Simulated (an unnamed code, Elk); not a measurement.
# Core levels of Tc

```yaml
crystal:
  lattice:
    - [2.74000, 0.00000, 0.00000]
    - [-1.37000, 2.37291, 0.00000]
    - [0.00000, 0.00000, 4.39800]
  atoms:
    - { symbol: Tc, position: [0.33333, 0.66667, 0.25000] }
    - { symbol: Tc, position: [0.66667, 0.33333, 0.75000] }
```

Atoms are numbered in the order listed.

Conventional cell: a = 2.740 Å, b = 2.740 Å, c = 4.398 Å, α = 90.00°, β = 90.00°, γ = 120.00°. Tc (atom 1) has 12 Tc at 2.71 to 2.74 Å as nearest neighbours.

The cell is COD entry 1541062, as deposited and not checked against the literature; nothing was relaxed.

Method: DFT, PBE, all-electron APW+lo, Dirac cores, scalar-relativistic bands in Elk 11.2.3 with local patches.

Sampling and basis: a Γ-centred 14×14×8 k mesh, Fermi–Dirac smearing of 0.0272 eV, R·Kmax = 8 on the mean sphere radius, lmax = 10, no spin polarisation; the unnamed code's LAPW agrees with Elk's plain run of this crystal in finding no gap (where the two part, Elk's levels and gaps are left out).

Levels are Kohn–Sham eigenvalues in eV below the Fermi level. Cores are solved by the Dirac equation on point nuclei, without Breit or QED terms; the bands are scalar-relativistic. These are initial-state values: measured binding energies are usually larger (except deep s levels of the heaviest atoms), while splittings and shifts carry over better.

Problem. List the core levels of Tc1.

Solution. 1s 20851.8, 2s 2968.6, 2p1/2 2736.8, 2p3/2 2618.6, 3s 511.53, 3p1/2 422.47, 3p3/2 402.69, 3d3/2 245.20, 3d5/2 241.40.

Problem. What are the spin–orbit splittings of the core shells of Tc1?

Solution. 2p 118.2 eV, 3p 19.8 eV, 3d 3.8 eV.

Shifts from these values (positive: deeper below the Fermi level) under changes of the run:

```csv
change,Tc1 1s (eV),Tc1 3d5/2 (eV)
volume scaled by 1.04,+0.08,+0.06
volume scaled by 0.98,-0.04,-0.03
volume scaled by 1.02,+0.04,+0.03
functional revPBE,?,-0.02
functional PBEsol,?,-0.01
volume scaled by 0.96,-0.09,-0.07
```

Problem. What belongs in the row "functional PBEsol", column "Tc1 1s (eV)"?

Solution. -12.75.

Problem. Give the missing entry: row "functional revPBE", column "Tc1 1s (eV)".

Solution. +1.00.

Wall-clock times with 2 atoms in the input: unnamed code, 47 s, on one thread of Arm Neoverse N1 or Arm Neoverse V2 (where recorded). The unnamed code was a development build.
